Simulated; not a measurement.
Input and command of a calculation (plane waves; scalar-relativistic PAW potentials unless the input names others):

```yaml
crystal:
  lattice:
    - [2.3733176083, 2.373206356, -4.66120519]
    - [2.3733176083, 2.373206356, 4.66120519]
    - [4.7466892543, -4.7464667498, 0.0]
  atoms:
    - { symbol: Ga, position: [0.0003111269, 0.5002959578, 0.7511731039] }
    - { symbol: Ga, position: [0.4997040422, -0.0003111269, 0.2488268961] }
    - { symbol: Al, position: [7.26464e-05, -7.26464e-05, 1.0] }
    - { symbol: Ga, position: [0.4999583868, 0.5000416132, 0.5] }
    - { symbol: In, position: [0.0005554581, 0.5005527029, 0.2480971679] }
    - { symbol: In, position: [0.4994472971, -0.0005554581, 0.7519028321] }
    - { symbol: In, position: [0.499422469, 0.500577531, 0.0] }
    - { symbol: In, position: [0.0005332588, -0.0005332588, 0.5] }
    - { symbol: "N", position: [0.6426902444, 0.3926949604, 0.7323196118] }
    - { symbol: "N", position: [0.1407719122, 0.8957596625, 0.2266353482] }
    - { symbol: "N", position: [0.6073050396, 0.3573097556, 0.2676803882] }
    - { symbol: "N", position: [0.1042403375, 0.8592280878, 0.7733646518] }
    - { symbol: "N", position: [0.1052148832, 0.3488560595, 0.9814474483] }
    - { symbol: "N", position: [0.606214714, 0.8575857568, 0.4826073346] }
    - { symbol: "N", position: [0.6511439405, 0.8947851168, 0.0185525517] }
    - { symbol: "N", position: [0.1424142432, 0.393785286, 0.5173926654] }
basis:
  ecutwfc: 420
kpoints:
  mp_grid: { grid: [8, 8, 6] }
hamiltonian:
  xc: pbesol
scf:
  occupations: { method: gaussian, width: 0.01 }
  max_iter: 50
output:
  forces: true
  eigenvalue: true
  stress: true
```

```bash
dft run input.yaml --threads 2 --pin off --max-ram 5120MiB --backend cpu --events-out ev --progress --plain --runs-dir out
```

Question: Will this input run?

Answer: The program refuses it, because of a misspelt key (the key output.eigenvalues typed as eigenvalue). With the key spelt rightly it is accepted.

Abridged log:
```
Error: YAML parse error: error: line 34 column 3: unknown field `eigenvalue`, expected one of write_density, write_potential, write_potential_components, volumetric_format, write_bands, fatbands, populations, hubbard, elf, band_densities, bader, dos, optics, efg, charged_corrections, wannier, polarization, topological_invariants, transmission, current_voltage, crpa, pair_interaction, rpa_energy, embedding, core_levels, xc_energy_on_converged_density, boltztrap, local_orbitals, orbitals, eigenstates, states_by_energy, atomic_orbital_hamiltonian, active_space, given_orbital_levels, support_matri ...
  --> <input>:34:3
   |
32 | output:
33 |   forces: true
34 |   eigenvalue: true
   |   ^ unknown field `eigenvalue`, expected one of write_density, write_potential, write_potential_components, volumetric_format, write_bands, fatbands, populations, hubbard, elf, band_densities, bader, dos, optics, efg, charged_corrections, wannier, polarization, topological_invariants, transmission, current_voltage, crpa, pair_interaction, rpa_energy, embedding, core_levels, xc_energy_on_converged_density, boltztrap, local_orbitals, orbitals, eigenstates, states_by_energy, atomic_orbital_hamiltonian, active_space, given_orbital_levels, support_matrices, forces, stress, cutoff_correction, e ...
35 |   stress: true
   |
```